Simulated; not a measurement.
**K2Se: the band gap up the ladder of functionals**

An exercise on one series of results from a longer session: the logs are not shown, and one member is left open.

The runs shown are made with an electronic-structure code. PAW datasets, plane waves. The values are computed, spin-unpolarised, and not measurements.

## The structure to begin with

The cell was relaxed beforehand with r2SCAN.

Space group Fm-3m (No. 225), cubic; conventional cell a = 7.681 Å, 37.76 Å³ an atom. K has 4 Se at 3.33 Å; Se has 8 K at 3.33 Å.

Structure file:

```xyz
3
Lattice="0.0000 3.8405 3.8405 3.8405 0.0000 3.8405 3.8405 3.8405 0.0000" Properties=species:S:1:pos:R:3 pbc="T T T"
K     1.9202    1.9202    1.9202
K     5.7607    5.7607    5.7607
Se    0.0000    0.0000    0.0000
```

The first run:

Contents of input.yaml:

```yaml
crystal:
  lattice:
    - [0.0, 3.8404832392, 3.8404832392]
    - [3.8404832392, 0.0, 3.8404832392]
    - [3.8404832392, 3.8404832392, 0.0]
  atoms:
    - { symbol: K, position: [0.25, 0.25, 0.25] }
    - { symbol: K, position: [0.75, 0.75, 0.75] }
    - { symbol: Se, position: [0.0, 0.0, 0.0] }
kpoints:
  mp_grid: { grid: [6, 6, 6] }
  band_path:
    path:
      - [[0.0, 0.0, 0.0], [0.5, 6.05330981863e-35, 0.5], [0.625, 0.25, 0.625]]
      - [[0.375, 0.375, 0.75], [0.0, 0.0, 0.0], [0.5, 0.5, 0.5], [0.5, 0.25, 0.75], [0.5, 6.05330981863e-35, 0.5]]
    npoints: 10
hamiltonian:
  xc: pbe
scf:
  occupations: { method: fermi_dirac, width: 0.02 }
  n_extra_bands: 4
output:
  forces: true
  stress: true
  eigenvalues: true
  write_density: true
  write_potential: true
  elf: true
  volumetric_format: npy
```

On the command line:

```sh
$ dft run input.yaml --threads 2 --pin off --max-ram 29491MiB --backend cpu --events-out ev --progress --plain --runs-dir out
```

Among the steps run: PBE bands along the symmetry lines; r2SCAN; HSE06 at the same geometry; Single point with PBE+SOC; Single point with PBE0; Single point with LDA; One-shot GW from PBE; G0W0 on PBE; DDH-PBE0; HSE06+SOC; r2SCANh; Single point with LC-ωPBE.

One table of the session follows, with a row left open; its other results are not shown here.

| level | gap (eV) |
| --- | --- |
| PBE | 2.15 |
| r2SCAN | 2.54 |
| HSE06 | 3.01 |
| PBE+SOC | 2.05 |
| PBE0 | 3.69 |
| LDA | ? |
| G0W0@PBE (338 empty bands) | 3.64 |
| G0W0@PBE (839 empty bands) | 3.72 |
| DDH-PBE0 | 4.02 |
| HSE06+SOC | 2.91 |
| r2SCANh | 3.07 |
| LC-ωPBE | 7.67 |

Q: Estimate the row for LDA from the others.

The run gave: gap (eV): 1.89. In the column «gap (eV)» it is the lowest.

Meshes: PBE 6×6×6, r2SCAN 6×6×6, HSE06 4×4×4, PBE+SOC 6×6×6, PBE0 4×4×4, LDA 6×6×6, DDH-PBE0 4×4×4, HSE06+SOC 4×4×4, r2SCANh 4×4×4, LC-ωPBE 4×4×4.

LDA gives the least gap, 1.89 eV, and LC-ωPBE the largest, 7.67 eV. Against G0W0@PBE, PBE is short by 1.57 eV, at 58 % of it, and r2SCAN 68 %. PBE0 lies 0.68 eV above HSE06, which differs from it by screening the long-range exchange. G0W0 values are finite-basis, finite-mesh values.

Limits of these values: Warnings in the runs' records: stress scf threshold loose, stress exchange threshold loose.

Timing: 12 timed runs behind this (inputs of 3 atoms) needed 1.2 to 53 s of wall time each (median 28 s), on 2 threads of AMD EPYC 7R13 (Zen 3), plus one NVIDIA H100 GPU for 9 of the runs. Of these: LDA single point, 1.2 s on 2 threads; PBE band structure, 2.2 s on 2 threads; r2SCAN single point, 3.4 s on 2 threads; PBE0 single point, 33 s on one NVIDIA H100 GPU, with 2 threads; HSE06 single point, 38 s on one NVIDIA H100 GPU, with 2 threads; r2SCANh single point, 38 s on one NVIDIA H100 GPU, with 2 threads. The times give a sense of scale, and aren't a controlled comparison. The hosts were shared with other jobs. The program was a development build.
